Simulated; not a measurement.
A relaxation computed with an electronic-structure code, from input to last step.

```yaml
crystal:
  lattice:
    - [2.7456360211, 2.7456360211, 0.0]
    - [-2.7456360211, 2.7456360211, 0.0]
    - [0.0, 0.0, 5.6705788844]
  atoms:
    - { symbol: "Y", position: [0.5, 0.5, 0.0] }
    - { symbol: "Y", position: [0.0, 0.0, 0.5] }
    - { symbol: P, position: [0.0, 0.0, 0.0] }
    - { symbol: P, position: [0.5, 0.5, 0.5] }
basis:
  ecutwfc: 420
kpoints:
  mp_grid: { grid: [10, 10, 8] }
hamiltonian:
  xc: pbesol
scf:
  occupations: { method: gaussian, width: 0.1 }
output:
  forces: true
  stress: true
  eigenvalues: true
relax:
  adjacent_minimum: "off"
  f_tol: 0.008
  max_steps: 40
  cell: { stress_tol: 0.015, fix: [a, b, gamma] }
```

```bash
dft run input.yaml --threads 1 --pin off --max-ram 1331MiB --backend cpu --events-out ev --progress --plain --runs-dir out
```

Level of theory: DFT PBEsol, scalar-relativistic, plane waves, PAW.

Of 5 frames 4 are shown, positions in Å and forces in eV/Å; the SCF threshold varies from step to step. Steps run on the plane waves of an earlier cell, with a Pulay correction in the pressure. The basis is chosen afresh for the last frame, the zero of the energies, and at times for earlier ones too; energy and pressure step there, also at an unchanged geometry. The mark taken_back stands on steps that the optimiser undid.

```xyz
4
Lattice="2.7456 2.7456 0.0000 -2.7456 2.7456 0.0000 0.0000 0.0000 5.6706" Properties=species:S:1:pos:R:3:forces:R:3 pbc="T T T" step=1 free_energy_over_end_meV_per_atom=0.71 pressure_GPa=3.00
Y     0.0000    2.7456    0.0000    0.0000    0.0000    0.0000
Y     0.0000    0.0000    2.8353    0.0000    0.0000    0.0000
P     0.0000    0.0000    0.0000    0.0000    0.0000    0.0000
P     0.0000    2.7456    2.8353    0.0000    0.0000    0.0000
4
Lattice="2.7456 2.7456 0.0000 -2.7456 2.7456 0.0000 0.0000 0.0000 5.5864" Properties=species:S:1:pos:R:3:forces:R:3 pbc="T T T" step=2 free_energy_over_end_meV_per_atom=0.87 pressure_GPa=4.40 taken_back
Y     0.0000    2.7456    0.0000    0.0000    0.0000    0.0000
Y     0.0000    0.0000    2.7932    0.0000    0.0000    0.0000
P     0.0000    0.0000    0.0000    0.0000    0.0000    0.0000
P     0.0000    2.7456    2.7932    0.0000    0.0000    0.0000
4
Lattice="2.7456 2.7456 0.0000 -2.7456 2.7456 0.0000 0.0000 0.0000 5.6323" Properties=species:S:1:pos:R:3:forces:R:3 pbc="T T T" step=3 free_energy_over_end_meV_per_atom=-0.01 pressure_GPa=3.61
Y     0.0000    2.7456    0.0000    0.0000    0.0000    0.0000
Y     0.0000    0.0000    2.8162    0.0000    0.0000    0.0000
P     0.0000    0.0000    0.0000    0.0000    0.0000    0.0000
P     0.0000    2.7456    2.8162    0.0000    0.0000    0.0000
4
Lattice="2.7456 2.7456 0.0000 -2.7456 2.7456 0.0000 0.0000 0.0000 5.6305" Properties=species:S:1:pos:R:3:forces:R:3 pbc="T T T" step=5 free_energy_over_end_meV_per_atom=0.00 pressure_GPa=3.64
Y     0.0000    2.7456    0.0000    0.0000    0.0000    0.0000
Y     0.0000    0.0000    2.8152    0.0000    0.0000    0.0000
P     0.0000    0.0000    0.0000    0.0000    0.0000    0.0000
P     0.0000    2.7456    2.8152    0.0000    0.0000    0.0000
```

The PBEsol cell relaxation behind this (4 atoms in its input) took 59 s (wall time) on one thread (processor not recorded). The program was a development build.
